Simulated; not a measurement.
TiNCl under changes of volume

One of the cells (16.681 Å³/atom); the others are scaled copies at fixed shape and fractional positions:

```
Ti Cl N
1.0
     3.25800    0.00000    0.00000
     0.00000    3.93700    0.00000
     0.00000    0.00000    7.80300
Ti Cl N
2 2 2
Direct
  0.50000 0.00000 0.90000
  0.00000 0.50000 0.10000
  0.00000 0.00000 0.67000
  0.50000 0.50000 0.33000
  0.00000 0.00000 0.05000
  0.50000 0.50000 0.95000
```

```yaml
Program: an electronic-structure code
Functional: PBEsol
Potentials_or_basis: all-electron LAPW, scalar-relativistic
Cutoff: 371 eV (chosen from the basis error)
Basis_error_allowed: 0.001 eV/atom
k_mesh: 8 × 7 × 4
Occupations: fermi-dirac, width 0.05 eV
Spin: no spin polarisation
```

| volume (Å³/atom) | energy over the lowest point (meV/atom) | pressure (GPa) | gap on the mesh (eV) | largest force (eV/Å) |
| --- | --- | --- | --- | --- |
| 15.680 | 16.20 | 7.0 | 0.52 | 0.787 |
| 16.014 | ? | ? | ? | ? |
| 16.348 | 0.00 | 1.0 | 0.55 | 0.544 |
| 16.681 | 0.75 | -1.6 | 0.56 | 0.676 |
| 17.015 | 6.63 | -4.0 | 0.57 | 0.797 |
| 17.348 | 17.12 | -6.1 | 0.58 | 0.909 |
| 17.682 | 31.76 | -8.0 | 0.59 | 1.012 |

Q: What does the run at 16.014 Å³/atom give?

A: Energy over the lowest point 4.94 meV/atom; pressure 3.8 GPa; gap on the mesh 0.53 eV; largest force 0.552 eV/Å.

Worked out: A Birch-Murnaghan fit of order 3 (a polynomial in V^(-2/3)) to the other rows has its minimum at 16.47 Å³/atom with B0 = V·E''(V) = 130 GPa and B' = 4.2 at fixed shape and positions, which overstates the stiffness. It gives 4.93 meV/atom at 16.014 Å³/atom, against the run's 4.94, and -dE/dV = 3.8 GPa, against 3.8. A straight line through the other rows of the gap, of slope 0.572 eV per unit of ln V (its deformation potential), gives 0.53 eV, against the run's 0.53.

Energies are extrapolated to zero smearing.

Caveats: an odd mesh through Γ misses points on the zone boundary, where band edges often lie; forces of over 1 eV/Å show positions far from the minimum, so gaps and moduli don't describe the material at rest (some runs).

Timing: 7 timed runs behind this (PBEsol single point; inputs of 6 atoms) took 44 to 45 s of wall time each (median 44 s), on 4 threads of Arm Neoverse V1. Launch command: `dft run input.yaml --threads 4 --pin off --max-ram 12288MiB --backend cpu --events-out ev --progress --plain --runs-dir out`. The hosts were shared, and the program was a development build.
